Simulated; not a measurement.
# Trial structures of BaHI

BaHI was placed in 4 structures, taken from a database of computed structures, borrowed from other compounds or built from prototypes, and relaxed with PBEsol and then r2SCAN+rVV10 in a PAW code, symmetry kept. Energies are static, from a final single point; gaps are the least over its mesh and special points. Computed values for non-magnetic cells; some structures come from databases, others from prototypes and may be hypothetical.

| start | ends in | volume (Å³/atom) | energy, r2SCAN+rVV10 (meV/atom) | gap, r2SCAN+rVV10 (eV) | shaken (PBEsol) |
| --- | --- | --- | --- | --- | --- |
| CrClO type (No. 59) | Pmmn | 34.24 | 261 | 3.23 | falls 242 meV |
| database cell P4/nmm (6 atoms) | P4/nmm | 28.46 | 0 | 3.05 | returns (6 atoms) |
| YOF type (No. 166) | R-3m | 35.42 | 210 | 2.72 | returns (6 atoms) |
| NaBeAs type (No. 194) | P6_3/mmc | 29.59 | 665 | 0.55 | falls 470 meV |

Energies count from the lowest cell; the last column tells what a randomly displaced small cell does when relaxed without symmetry, which tests only the distortions that fit it.

Of the symmetric cells the lowest is the one started from database cell P4/nmm (6 atoms), which ends in P4/nmm (No. 129), 210 meV an atom below the next (YOF type (No. 166)). With PBEsol some shaken cells land within 15 meV an atom of the lowest symmetric one. Other structures, not tried here, could lie lower.

The falls are PBEsol's, in meV an atom on the shaken cell's own mesh; a cell that falls isn't a minimum, and its place in the table may change once it distorts.

The cells in order of energy (the first three):
- database cell P4/nmm (6 atoms): P4/nmm, 28.46 Å³ an atom. Around Ba lie 4 H at 2.71 Å and 6 I at 3.57–3.95 Å; around H lie 4 Ba at 2.71 Å and 4 I at 3.52 Å; around I lie 4 H at 3.52 Å and 6 Ba at 3.57–3.95 Å.
- YOF type (No. 166): R-3m, 35.42 Å³ an atom. Around Ba lie 4 H at 2.68–2.88 Å and 3 I at 3.39 Å; around H lie 4 Ba at 2.68–2.88 Å; around I lie 3 Ba at 3.39 Å.
- CrClO type (No. 59): Pmmn, 34.24 Å³ an atom. Ba is surrounded by 2 H at 2.59 Å and 4 I at 3.42–3.62 Å; H is surrounded by 2 Ba at 2.59 Å and 1 I at 3.40 Å; I is surrounded by 1 H at 3.40 Å and 4 Ba at 3.42–3.62 Å.

The lowest symmetric cell:
```
CELL_PARAMETERS angstrom
4.71322 0.00000 0.00000
0.00000 4.71322 0.00000
0.00000 0.00000 7.68747
ATOMIC_POSITIONS crystal
Ba 0.50000 0.00000 0.82704
Ba 0.00000 0.50000 0.17296
H 0.50000 0.50000 0.00000
H 0.00000 0.00000 0.00000
I 0.00000 0.50000 0.65908
I 0.50000 0.00000 0.34092
```

Spin-orbit coupling is left out, which matters wherever the heavy atoms make up the band edges.

Wall-clock times with 6 atoms in the input: r2SCAN+rVV10 single point (4 runs), 14 to 90 s each; r2SCAN+rVV10 relaxation (4 runs), 45 s to 4 min each; PBEsol relaxation (8 runs), 13 s to 7.3 min each. They ran on 2 threads of various AMD EPYC, Arm Neoverse and Intel Xeon processors. Launch command: `dft run input.yaml --threads 2 --pin off --max-ram 2211MiB --backend cpu --events-out ev --progress --plain --runs-dir out`. Each time covers all that its run computed. The hosts were shared, and the program was a development build.
